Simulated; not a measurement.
What is wrong with this input? (FeCo₃)

Intended: FeCo₃, PBEsol, plane waves and PAW. The input:

```yaml
crystal:
  lattice:
    - [2.46601, 0.0, 0.0]
    - [0.0, 2.46601, 0.0]
    - [0.0, 0.0, 7.063459]
  atoms:
    - { symbol: Fe, position: [0.0, 0.0, 0.0], spin: 2.67 }
    - { symbol: Co, position: [0.5, 0.5, 0.745404], spin: 1.82 }
    - { symbol: Co, position: [0.0, 0.0, 0.5], spin: 1.9 }
    - { symbol: Co, position: [0.5, 0.5, 0.254596], spin: 1.82 }
basis:
  ecutwfc: 420
kpoints:
  mp_grid: { grid: [16, 16, 6] }
hamiltonian:
  xc: pbesol
scf:
  occupations: { method: gaussian, width: 0.1 }
  max_iter: 3
output:
  forces: true
  stress: true
  eigenvalues: true
  populations: true
magnetization:
  spin_polarized: true
```

Command:

```bash
dft run input.yaml --threads 1 --pin off --max-ram 2560MiB --backend cpu --events-out ev --progress --plain --runs-dir out
```

From the log (HF is the Harris–Foulkes energy, dr2 the density residual in eV):

```text
Pseudopotential: Fe, paw, valence charge 16, recommended cutoff 420 eV (normal)
Pseudopotential: Co, paw, valence charge 17, recommended cutoff 420 eV (normal)
Crystal: 4 atoms, lattice volume = 42.954 Å³
Basis set: ecut = 420 eV, 807 PW (Γ), exchange–correlation on 36×36×96 points (8 copies of the dense FFT grid, shifted against one another)
Bands: 46, of which v1, the nominal top of the filled ones, is band 34 counted from 1 (33 counted from 0)
Symmetry: 16 space group operations
Space group: P4/mmm (ITA 123), of the structure as read, at distance tolerance 3.5e-5 Å
k-points: 180 of 1536
PAW frozen core: Fe, regenerated for the run's functional, and the local potential with it (the file was generated under x = pbe(κ = 0.804, μ = 0.2195), c = pbe(β = 0.0667))
PAW frozen core: Co, regenerated for the run's functional, and the local potential with it (the file was generated under x = pbe(κ = 0.804, μ = 0.2195), c = pbe(β = 0.0667))
Initial density: superposition of atomic densities
Starting moments: Σ|m| = 8.21 μB on 4 of 4 sites
SCF iter   1: HF=-19727.398620 eV  Δρ=9.06e-2 (↑8.25e-2 ↓9.06e-2) dr2=6.70e0  dr2_m=3.59e-1  M=6.992 μB ∫|m|=7.170 μB
spin=Collinear: Kerker preconditioning applied to the charge; magnetization (m = ρ↑ − ρ↓) channel mixes plain (no charge-response kernel on spin).
SCF iter   2: HF=-19725.068835 eV  Δρ=4.41e-2 (↑1.52e-2 ↓4.41e-2) dr2=5.07e-1  dr2_m=2.78e-1  M=7.493 μB ∫|m|=7.740 μB
SCF iter   3: HF=-19726.077663 eV  Δρ=2.08e-2 (↑2.08e-2 ↓1.70e-2) dr2=3.62e-2  dr2_m=1.18e-1  M=7.470 μB ∫|m|=7.783 μB
Error: did not converge after 3 iterations: onsite_residual = 1.72e-1 (threshold 1.00e-7), under the density mixer `msr1`, which `scf.mixing.algorithm: auto` chose by the deck's other keys (type `scf.mixing.algorithm: msr1` to keep it); raise `scf.max_iter`, which need not help a stalled SCF …
```

Task: Which fault does the input hold?
A. Starting moments without spin polarisation
B. A charge on a gapped cell under fixed occupations
C. Two atoms' positions swapped
D. Too few SCF iterations allowed
E. A relaxation cut at too few steps

Result: D. The limit came before the density residual met its threshold. The cure is a higher or no limit.

Mended input, as a difference (which also takes the starting moments of the reference run):

```diff
 crystal:
   atoms:
-    - { symbol: Fe, position: [0.0, 0.0, 0.0], spin: 2.67 }
-    - { symbol: Co, position: [0.5, 0.5, 0.745404], spin: 1.82 }
-    - { symbol: Co, position: [0.0, 0.0, 0.5], spin: 1.9 }
-    - { symbol: Co, position: [0.5, 0.5, 0.254596], spin: 1.82 }
+    - { symbol: Fe, position: [0.0, 0.0, 0.0], spin: 2.76 }
+    - { symbol: Co, position: [0.5, 0.5, 0.745404], spin: 1.86 }
+    - { symbol: Co, position: [0.0, 0.0, 0.5], spin: 1.91 }
+    - { symbol: Co, position: [0.5, 0.5, 0.254596], spin: 1.86 }
 scf:
-  max_iter: 3
```

The mended run converges, with a pressure of -2.63 GPa, a largest force of 0.162 eV/Å, no gap, site moments (μB) Fe +2.43, Co +1.66 (×2), Co +1.73.

The mended run took 39 s on 1 thread of Intel(R) Xeon(R) 6975P-C (Granite Rapids) (shared host), peak memory 0.88 GiB.